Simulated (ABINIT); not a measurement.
Runs of ABINIT 10.8.3 (patched build) on NbB2. It takes space group P6/mmm (No. 191, hexagonal). Conventional cell: a = 3.086 Å, b = 3.086 Å, c = 3.306 Å, α = 90.00°, β = 90.00°, γ = 120.00°. Nb (site symmetry 6/mmm) has 12 B at 2.43 Å as nearest neighbours. B (site symmetry -6m2) is surrounded by 3 B at 1.78 Å. 

| task | level | potentials or basis | spin | k mesh | cutoff (eV) | fine-grid cutoff | dispersion computed by | gap on the mesh (eV) | pressure (GPa) | V0 of scaled cells (Å³/atom) | B0 (GPa) |
| --- | --- | --- | --- | --- | --- | --- | --- | --- | --- | --- | --- |
| band structure | LDA | JTH PAW LDA v2.0 | SOC, no magnetisation | 10 × 10 × 8 | 408 | 816.342 eV | - | none | - | - | - |
| equation of state | LDA | JTH PAW LDA v2.0 | off | 10 × 10 × 8 | 571 | 1142.88 eV | - | - | - | (b) | 315 |
| band structure | PBEsol | PseudoDojo NC SR PBEsol v0.4.1 standard | off | 10 × 10 × 8 | 1116 | - | - | none | (a) | - | - |
| single point | PBEsol | JTH PAW PBE v2.0 | off | 13 × 13 × 10 | 435 | 870.764 eV | - | none | 0.1 | - | - |
| equation of state | revPBE+D4 | JTH PAW PBE v2.0 | off | 10 × 10 × 8 | 435 | 870.764 eV | dftd4 4.3.1 | - | - | 8.92 | 307 |
| band structure | WC | JTH PAW PBE v2.0 | SOC, no magnetisation | 10 × 10 × 8 | 435 | 870.764 eV | - | none | 1.1 | - | - |

Alike in all rows: cell as given; smearing fermi-dirac 0.05 eV.

Q: Estimate the missing entries.

A: (a) 1.0; (b) 8.94.

Caveats: the atomic spheres overlap (some runs); the PAW data sets were made with another functional, which shifts forces and pressure a little (some runs); pressures at fixed basis lie under the slope of the energies (some runs); the cell was scaled at fixed shape and fractional positions, which overstates the stiffness of a crystal with free parameters, most of all of layers and chains (some runs).

A k mesh can miss the band edges, and rows without SOC leave out spin-orbit coupling on Nb.

A gap of «none» marks a metal or a gap under the smearing width.

Runs at the PBE level aren't shown here.

Wall-clock times with 3 atoms in the input: PBEsol single point, 32 s; PBEsol band structure, 82 s; WC band structure with spin-orbit coupling, 1.7 min; LDA band structure with spin-orbit coupling, 1.8 min; LDA equation of state, 1.9 min; revPBE+D4 equation of state, 2.1 min. They ran on one thread of Arm Neoverse V2. Each time covers all that its run computed. The hosts were shared, so the times are rough.
